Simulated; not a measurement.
# La3Al: a single-point run

Aim: a sound single-point run of La3Al. The structure is shown as the input types it.

Method: DFT PBE, scalar-relativistic, plane waves, PAW; settings changed (as first typed).

## (1) The system as given

It takes space group P6_3/mmc (No. 194, hexagonal). Conventional cell: a = 7.222 Å, b = 7.222 Å, c = 5.472 Å, α = 90.00°, β = 90.00°, γ = 120.00°. Al (site symmetry -6m2) has 12 La at 3.33 to 3.62 Å in its first shell of neighbours. La (site symmetry mm2) is surrounded by 6 La at 3.29 to 3.55 Å and 4 Al at 3.33 to 3.62 Å.

Coordinates:

```
CELL_PARAMETERS angstrom
3.61089 6.25424 5.47177
-7.22177 0.00000 5.47177
3.61089 -6.25424 5.47177
ATOMIC_POSITIONS crystal
Al 0.58333 0.91667 0.25000
Al 0.91667 0.25000 0.58333
Al 0.25000 0.58333 0.91667
Al 0.41667 0.08333 0.75000
Al 0.75000 0.41667 0.08333
Al 0.08333 0.75000 0.41667
La 0.43132 0.25000 0.06868
La 0.76465 0.58333 0.40202
La 0.09798 0.91667 0.73535
La 0.73535 0.09798 0.91667
La 0.06868 0.43132 0.25000
La 0.40202 0.76465 0.58333
La 0.58333 0.40202 0.76465
La 0.91667 0.73535 0.09798
La 0.25000 0.06868 0.43132
La 0.56868 0.75000 0.93132
La 0.90202 0.08333 0.26465
La 0.23535 0.41667 0.59798
La 0.26465 0.90202 0.08333
La 0.59798 0.23535 0.41667
La 0.93132 0.56868 0.75000
La 0.41667 0.59798 0.23535
La 0.75000 0.93132 0.56868
La 0.08333 0.26465 0.90202
```

## (2) Running it

The input, input.yaml:

```yaml
crystal:
  lattice:
    - [3.610886849, 6.2542394828, 5.471765143]
    - [-7.2217736979, 0.0, 5.471765143]
    - [3.610886849, -6.2542394828, 5.471765143]
  atoms:
    - { symbol: Al, position: [0.5833333333, 0.9166666667, 0.25] }
    - { symbol: Al, position: [0.9166666667, 0.25, 0.5833333333] }
    - { symbol: Al, position: [0.25, 0.5833333333, 0.9166666667] }
    - { symbol: Al, position: [0.4166666667, 0.0833333333, 0.75] }
    - { symbol: Al, position: [0.75, 0.4166666667, 0.0833333333] }
    - { symbol: Al, position: [0.0833333333, 0.75, 0.4166666667] }
    - { symbol: La, position: [0.4313172976, 0.25, 0.0686827024] }
    - { symbol: La, position: [0.7646506309, 0.5833333333, 0.4020160357] }
    - { symbol: La, position: [0.0979839643, 0.9166666667, 0.7353493691] }
    - { symbol: La, position: [0.7353493691, 0.0979839643, 0.9166666667] }
    - { symbol: La, position: [0.0686827024, 0.4313172976, 0.25] }
    - { symbol: La, position: [0.4020160357, 0.7646506309, 0.5833333333] }
    - { symbol: La, position: [0.5833333333, 0.4020160357, 0.7646506309] }
    - { symbol: La, position: [0.9166666667, 0.7353493691, 0.0979839643] }
    - { symbol: La, position: [0.25, 0.0686827024, 0.4313172976] }
    - { symbol: La, position: [0.5686827024, 0.75, 0.9313172976] }
    - { symbol: La, position: [0.9020160357, 0.0833333333, 0.2646506309] }
    - { symbol: La, position: [0.2353493691, 0.4166666667, 0.5979839643] }
    - { symbol: La, position: [0.2646506309, 0.9020160357, 0.0833333333] }
    - { symbol: La, position: [0.5979839643, 0.2353493691, 0.4166666667] }
    - { symbol: La, position: [0.9313172976, 0.5686827024, 0.75] }
    - { symbol: La, position: [0.4166666667, 0.5979839643, 0.2353493691] }
    - { symbol: La, position: [0.75, 0.9313172976, 0.5686827024] }
    - { symbol: La, position: [0.0833333333, 0.2646506309, 0.9020160357] }
basis:
  ecutwfc: 420
  xc_grid: 2
kpoints:
  mp_grid: { grid: [1, 1, 1], shift: [0.0, 0.0, 0.0] }
hamiltonian:
  xc: pbe
scf:
  occupations: { method: gaussian, width: 0.05 }
  max_iter: 60
output:
  forces: true
  eigenvalues: true
  stress: true
```

Run with:

```sh
> dft run input.yaml --threads 8 --pin off --max-ram 14336MiB --backend cpu --events-out ev --progress --plain --runs-dir out
```

What happens when this is run?

The run converged and reported no error. That alone doesn't make the input a sound one.

Look at the input: kpoints.mp_grid.grid is [1, 1, 1]. The zone is sampled at a single point, which suits only large cells or molecules.

Run again and compare: set kpoints.mp_grid.grid to [3, 3, 3].

Timing: of two timed runs behind this (inputs of 24 atoms), the shorter took 0.74 s of wall time and the longer 3.6 s, on 8 threads of AMD EPYC 9R45 (Zen 5). Among them: PBE single point, 3.6 s. The hosts were shared, so the times are rough. The program was a development build.
